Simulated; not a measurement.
**How much does the functional matter for the cell of MgTe₂?**

The starting cell is an entry of the Crystallography Open Database (1969):

```
Mg Te
1.0
     7.02500    0.00000    0.00000
     0.00000    7.02500    0.00000
     0.00000    0.00000    7.02500
Mg Te
4 8
Direct
  0.00000 0.00000 0.00000
  0.50000 0.00000 0.50000
  0.50000 0.50000 0.00000
  0.00000 0.50000 0.50000
  0.38900 0.38900 0.38900
  0.11100 0.61100 0.88900
  0.88900 0.11100 0.61100
  0.61100 0.88900 0.11100
  0.61100 0.61100 0.61100
  0.88900 0.38900 0.11100
  0.11100 0.88900 0.38900
  0.38900 0.11100 0.88900
```

Atoms and cell were relaxed at zero pressure with plane-wave PAW DFT (one set of PAW datasets, made under PBE, for all functionals; 420 eV, r2SCAN 500 eV; 4×4×4 Γ-centred mesh, fermi-dirac occupations of width 0.020 eV; no spin polarisation, no spin-orbit coupling, no dispersion correction), keeping the symmetry (Pa-3, No. 205).

**Question.** What cells and energies do LDA, PBEsol, PBE, r2SCAN give?

**Answer.** The relaxed conventional cells:

| functional | a (Å) | volume (Å³/atom) | formation energy (eV/atom) |
| --- | --- | --- | --- |
| LDA | 6.929 | 27.72 | -0.589 |
| PBEsol | 6.999 | 28.58 | -0.576 |
| PBE | 7.109 | 29.94 | -0.581 |
| r2SCAN | 7.087 | 29.67 | -0.714 |
| the entry | 7.025 | 28.89 | – |

LDA gives the smallest volume and PBE the largest, 8.0 % more, the usual order, since LDA overbinds and PBE's gradient terms loosen the lattice. Against the entry's volume: LDA -4.0 %, PBEsol -1.1 %, PBE +3.6 %, r2SCAN +2.7 %; PBEsol comes nearest. The formation energies span 0.14 eV an atom, lowest under r2SCAN.

Caveats: each relaxation keeps the start's symmetry, so a distorted cell may lie lower; computed cells are at 0 K with fixed nuclei, while the entry holds thermal expansion, often some tenths of a per cent in volume and more in soft crystals; no spin-orbit coupling, which moves formation energies of heavy elements; formation energies are at zero smearing against the elements' usual phases under the same functional, gases as free molecules, uncorrected.

Timing: 5 timed runs behind this (inputs of 12 atoms) took 38 to 92 s of wall time each (median 45 s), on 4 threads of Intel Xeon Platinum 8488C (Sapphire Rapids). Launch command: `dft run input.yaml --threads 4 --pin off --max-ram 10240MiB --backend cpu --events-out ev --progress --plain --runs-dir out`. The hosts were shared, so the times are rough. The program was a development build.
